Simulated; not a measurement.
The system is ReB2.

```xyz
6
Lattice="2.9000 0.0000 0.0000 -1.4500 2.5115 0.0000 0.0000 0.0000 7.4780" Properties=species:S:1:pos:R:3 pbc="T T T"
Re    1.4500    0.8372    5.6085
Re    0.0000    1.6743    1.8695
B     1.4500    0.8372    3.3801
B     0.0000    1.6743    7.1191
B     1.4500    0.8372    0.3589
B     0.0000    1.6743    4.0979
```

```yaml
Program: an electronic-structure code
Task: single point
Functional: PBEsol
Potentials_or_basis: built-in PAW
Cutoff: "420 eV (not typed: the program's choice for these potentials)"
k_mesh: 11 × 11 × 4
Occupations: fermi-dirac, width 0.05 eV
Spin: no spin polarisation
```

On this cell: pressure -3.5 GPa; largest force 0.041 eV/Å; band gap on the k mesh none (metal or under the smearing width).

The same run follows on a disturbed copy (atoms moved at random, drawn with an rms of 0.05 Å):

```
CELL_PARAMETERS angstrom
2.90000 0.00000 0.00000
-1.45000 2.51147 0.00000
0.00000 0.00000 7.47800
ATOMIC_POSITIONS crystal
Re 0.67098 0.34108 0.74292
Re 0.33538 0.67578 0.24799
B 0.65387 0.33188 0.44355
B 0.32127 0.64946 0.95351
B 0.67135 0.32549 0.04955
B 0.31704 0.66197 0.54425
```

What does the disturbed cell give?

The energy (extrapolated to zero smearing) moves by +17.5 meV/atom; pressure -2.8 GPa; largest force 1.294 eV/Å; band gap on the k mesh none (metal or under the smearing width).

Forces in eV/Å, atoms in the order of the input:
```
Re  -0.390 -0.645  1.052
Re  -0.040 -0.682 -0.221
B    0.172  0.206  0.735
B    0.343  0.564 -0.752
B   -0.449  0.206 -0.738
B    0.364  0.350 -0.075
```

Stress tensor (GPa, compression positive):
```
-2.27  0.93 -0.17
 0.93 -2.87 -0.41
-0.17 -0.41 -3.16
```

Caveats: the PAW data sets come from PBE, with cores solved anew for the run's functional, which leaves a small shift of forces and pressure.

Cost: of two timed runs behind this (PBEsol single point; inputs of 6 atoms), the shorter took 2 s of wall time and the longer 15 s, on 2 threads of Arm Neoverse V1. Launch command: `dft run input.yaml --threads 2 --pin off --max-ram 5632MiB --backend cpu --events-out ev --progress --plain --runs-dir out`. The hosts were shared with other jobs. The program was a development build.
